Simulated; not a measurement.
The cell is COD entry 2310354, as deposited and not checked against the literature; nothing was relaxed.

An input for ThSi2: DFT, PBE, all-electron LAPW, scalar-relativistic.

```yaml
crystal:
  lattice:
    - [4.1359995367, 0.0, 0.0]
    - [-2.0679997683, 3.5818806688, 0.0]
    - [0.0, 0.0, 4.126]
  atoms:
    - { symbol: Th, position: [0.0, 0.0, 0.0] }
    - { symbol: Si, position: [0.3333333333, 0.6666666667, 0.5] }
    - { symbol: Si, position: [0.6666666667, 0.3333333333, 0.5] }
kpoints:
  mp_grid: { grid: [11, 11, 10] }
  band_path:
    path:
      - [0.0, 0.0, 0.0]
      - [0.5, 0.0, 0.0]
      - [0.3333333333, 0.3333333333, 0.0]
      - [0.0, 0.0, 0.0]
      - [0.0, 0.0, 0.5]
      - [0.5, 0.0, 0.5]
      - [0.3333333333, 0.3333333333, 0.5]
      - [0.0, 0.0, 0.5]
      - [0.5, 0.0, 0.5]
    npoints: 8
scf:
  occupations: { method: fermi_dirac, width: 0.03 }
hamiltonian:
  xc: pbe
  pseudopotentials: { kind: all_electron, lapw: { basis_error: 0.0005 } }
output:
  forces: true
  stress: true
  eigenvalues: true
  populations: true
  dos: { projected: true, de: 0.2, e_range: [-14, 8] }
```

Set-up and iterations as logged by the program (the results part is left out, to be predicted):

```
Th: projections on atomic orbitals take those of the free atom 1s2 2s2 2p6 3s2 3p6 3d10 4s2 4p6 4d10 4f14 5s2 5p6 5d10 5f0 6s2 6p6 6d2 7s2, of charge +0.00 (hamiltonian.pseudopotentials.projection_atoms)
Si: projections on atomic orbitals take those of the free atom 1s2 2s2 2p6 3s2 3p2, of charge +0.00 (hamiltonian.pseudopotentials.projection_atoms)
LAPW: plane waves up to 7.804 Å⁻¹, error target 5.0e-4 eV per atom; small_component_spin mean_spin; Si in spheres of 1.194 Å, 12 of its electrons in bands, Dirac shells []; Th in spheres of 1.459 Å, 44 of its electrons in bands, Dirac shells []
Engine: dft
Pseudopotentials: kind: all_electron
Pseudopotential: Th, LAPW, valence charge 44, Koelling and Harmon's equation, gaussian nucleus
Pseudopotential: Si, LAPW, valence charge 12, Koelling and Harmon's equation, gaussian nucleus
Functional definition: PBE
  parameter kappa = 0.804
  parameter beta = 0.06672455060314922
  exchange = pbe_x(kappa = kappa, mu = beta*pi^2/3)
  correlation = pbe_c(beta = beta)
Crystal: 3 atoms, lattice volume = 61.125 Å³
Basis set: ecut = 232.06547087389418 eV, 515 PW (Γ), exchange–correlation at level 2
Bands: 41, of which v1, the nominal top of the filled ones, is band 34 counted from 1 (33 counted from 0)
Symmetry: 24 space group operations
Space group: P6/mmm (ITA 191), of the structure as read, at distance tolerance 3.9e-5 Å
k-points: 96 of 1210
Non-local potential: Th, projectors of the file, none
Non-local potential: Si, projectors of the file, none
Initial density: superposition of atomic densities (chi_scale 0.1, normalization cell, long waves kept (reshape's long-wave potential 0.00 eV rms))
Initial wavefunctions: plane waves of lowest kinetic energy (no species holds an atomic orbital)
Functional: x = pbe(κ = 0.804, μ = 0.2195149727645171), c = pbe(β = 0.06672455060314922)
iter 1 solved again at ethr=5.29e-4 eV; its pass at ethr=1.00e-1 eV (dr2=3.60e-1 eV) is discarded
SCF iter   1: F=—  HF=-735089.273535 eV  |F-HF|=—  |Δ(HF+E_count)|=         —  Δρ=1.73e-2  dr2=3.61e-1  ethr=5.29e-4  ⟨swp⟩=2.3  Hψ=24937  notcnv=0
SCF iter   2: F=—  HF=-735089.251896 eV  |F-HF|=—  |Δ(HF+E_count)|=   2.16e-2  Δρ=1.41e-2  dr2=3.20e-1  ethr=5.29e-4  ⟨swp⟩=2.0  Hψ=11434  notcnv=0
SCF iter   3: F=—  HF=-735089.194305 eV  |F-HF|=—  |Δ(HF+E_count)|=   5.76e-2  Δρ=4.85e-3  dr2=3.82e-2  ethr=4.71e-4  ⟨swp⟩=2.2  Hψ=11449  notcnv=0
iter 4 solved again at ethr=1.73e-6 eV; its pass at ethr=5.62e-5 eV (dr2=1.18e-3 eV) is discarded
SCF iter   4: F=—  HF=-735089.184387 eV  |F-HF|=—  |Δ(HF+E_count)|=   9.92e-3  Δρ=1.33e-3  dr2=1.18e-3  ethr=1.73e-6  ⟨swp⟩=2.0  Hψ=20613  notcnv=0
SCF iter   5: F=—  HF=-735089.184820 eV  |F-HF|=—  |Δ(HF+E_count)|=         —  Δρ=5.70e-4  dr2=3.39e-4  ethr=1.73e-6  ⟨swp⟩=2.0  Hψ=11463  notcnv=0
the basis was enlarged: its passes take 431.2 KiB over the memory plan, 1 of 1 planned eigensolver slots
SCF iter   6: F=—  HF=-735089.184049 eV  |F-HF|=—  |Δ(HF+E_count)|=   7.71e-4  Δρ=3.03e-4  dr2=9.79e-5  ethr=4.99e-7  ⟨swp⟩=2.9  Hψ=11685  notcnv=0
SCF iter   7: F=—  HF=-735089.184034 eV  |F-HF|=—  |Δ(HF+E_count)|=   1.50e-5  Δρ=1.14e-4  dr2=1.78e-5  ethr=1.44e-7  ⟨swp⟩=2.1  Hψ=11479  notcnv=0
SCF iter   8: F=—  HF=-735089.184029 eV  |F-HF|=—  |Δ(HF+E_count)|=   5.20e-6  Δρ=1.82e-5  dr2=2.23e-7  ethr=2.62e-8  ⟨swp⟩=2.9  Hψ=11626  notcnv=0
SCF iter   9: F=-735089.184029 eV  HF=-735089.184029 eV  |F-HF|=1.96e-8  |Δ(HF+E_count)|=   4.45e-8  Δρ=6.89e-6  dr2=4.54e-8  ethr=3.28e-10  ⟨swp⟩=2.6  Hψ=11545  notcnv=0
```

Question: What pressure will this run report?

Answer: 0.53 GPa (positive in compression).

Question: Is there a band gap?

Answer: none: bands cross the Fermi level, a metal.

Run time: a run of the calculation behind this (3 atoms in its input) took 43 s of wall time on one thread (processor not recorded). The program was a development build.
